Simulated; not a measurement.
Crystal: Co3Mo.

```
Mo Co
1.0
     3.56267    0.00000    0.00000
     0.00000    3.56267    0.00000
     0.00000    0.00000    3.56267
Mo Co
1 3
Direct
  0.00000 0.00000 0.00000
  0.00000 0.50000 0.50000
  0.50000 0.00000 0.50000
  0.50000 0.50000 0.00000
```

The cell comes from a database or a generator and needn't be the stable form of this composition.

Alike in all runs: program unnamed; functional PBEsol; potentials or basis built-in PAW; cutoff 420 eV (not typed: the program's choice for these potentials); k mesh 6 × 6 × 6; occupations fermi-dirac, width 0.05 eV.

Question: Only the start or the spin constraint differs. Which run ends lowest in energy?
A. collinear spin, ferromagnetic start of up to 1.49 μB; fixed moment 5.2
B. collinear spin, ferromagnetic start of up to 2 μB; fixed moment 7
C. collinear spin, ferromagnetic start of up to 2.51 μB; fixed moment 8.8
D. collinear spin, program default start; fixed moment 0
E. collinear spin, ferromagnetic start of up to 0.51 μB; fixed moment 1.8
F. collinear spin, ferromagnetic start of up to 1 μB; fixed moment 3.5

Answer: D.

```tsv
start	free energy over the lowest (meV/atom)	net moment (μB)	site or absolute moments (μB)	gap
collinear spin, ferromagnetic start of up to 2.51 μB; fixed moment 8.8	979.3	8.80	Mo +1.34; Co +2.28	-
collinear spin, ferromagnetic start of up to 0.51 μB; fixed moment 1.8	40.6	1.80	Mo +0.01; Co +0.62	-
collinear spin, ferromagnetic start of up to 3 μB; fixed moment 10.5	1610.5	10.50	Mo +1.94; Co +2.52	-
collinear spin, ferromagnetic start of up to 2 μB; fixed moment 7	595.5	7.00	Mo +0.82; Co +1.96	-
collinear spin, ferromagnetic start of up to 1.49 μB; fixed moment 5.2	355.1	5.20	Mo +0.57; Co +1.50	-
collinear spin, ferromagnetic start of up to 4 μB; fixed moment 14	4009.7	14.00	Mo +2.79; Co +3.10	-
collinear spin, program default start; fixed moment 0	0.0	0.00	-	-
collinear spin, ferromagnetic start of up to 1 μB; fixed moment 3.5	176.2	3.50	Mo +0.28; Co +1.08	-
```

All polarised runs hold their moment fixed, so the table maps the energy against it. A still lower state may exist.

Caveats: the total moment is fixed, so each spin has its own Fermi level.

Time and hardware: 8 timed runs behind this (PBEsol single point; inputs of 4 atoms) took 1.6 to 3.8 s of wall time each (median 3 s), on 2 threads of Arm Neoverse V1. Launch command: `dft run input.yaml --threads 2 --pin off --max-ram 5632MiB --backend cpu --events-out ev --progress --plain --runs-dir out`. The hosts were shared, and the program was a development build.
